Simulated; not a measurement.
Computed with DFT PBE, scalar-relativistic, plane waves, PAW. All cells share a 420 eV cutoff and Γ-centred k meshes spaced at most about 0.3 Å⁻¹ (about 0.25 or finer for metals, 2π included). No spin polarisation.

Each guess is relaxed in cell and atoms at zero pressure, on a coarse mesh first where it starts far from rest and then on a converged one. The steps can't lower the symmetry of the start, but it can rise. Energies are static (0 K, no zero-point motion).

Two unrelaxed guesses for Hf₃AlN:

A.

```xyz
5
Lattice="3.6233 0.0000 0.0000 0.0000 3.6233 0.0000 0.0000 0.0000 7.9696" Properties=species:S:1:pos:R:3 pbc="T T T"
Hf    0.0000    0.0000    6.4301
Hf    0.0000    0.0000    1.5395
Hf    0.0000    0.0000    3.9848
Al    1.8116    1.8116    0.0000
N     1.8116    1.8116    3.9848
```

B.

```xyz
5
Lattice="2.4609 1.4208 4.8420 -2.4609 1.4208 4.8420 0.0000 -2.8417 4.8420" Properties=species:S:1:pos:R:3 pbc="T T T"
Hf    0.0000    1.4208    4.8420
Hf   -1.2305   -0.7104    4.8420
Hf    1.2305   -0.7104    4.8420
Al    0.0000    0.0000    7.2630
N     0.0000    0.0000    0.0000
```

Question: Do they relax into the same structure? If not, which is lower?

Answer: No. A ends lower, by 1.44 eV/atom. A: P4/mmm at 20.9 Å³/atom → P4/mmm at 19.2 Å³/atom; B: R-3m at 20.3 Å³/atom → R-3m at 24.6 Å³/atom. Counting Al or Hf atoms around N (for each partner element, those within 1.25 times its shortest distance or 1.15 times the sum of covalent radii, where it is the nearest in units of that sum or under 1.3), the end of A has N 4 and the end of B has N 6. End of A. Conventional cell: a = 3.064 Å, c = 10.221 Å. Hf on a site of symmetry 4mm is surrounded by 4 Al at 2.90 Å and 5 Hf at 3.06–3.18 Å; Al has 8 Hf at 2.90 Å and 4 Al at 3.06 Å; around N lie 4 Hf at 2.17 Å; 1 more site not described. End of B. Conventional cell: a = 5.327 Å, c = 15.019 Å. Hf has 2 N at 2.66 Å, 4 Hf at 2.66 Å and 2 Al at 2.94 Å; Al is surrounded by 6 Hf at 2.94 Å; N has 6 Hf at 2.66 Å.

Ends held by symmetry can be saddle points. Neither end is the lowest form computed: that has space group Cmcm (No. 63), is reached from a Materials Project cell and lies 0.68 eV/atom below the better end. Spin–orbit coupling, which can matter for Hf, is left out. Some types were kept out of the candidates beforehand, so the set may lack a known form.
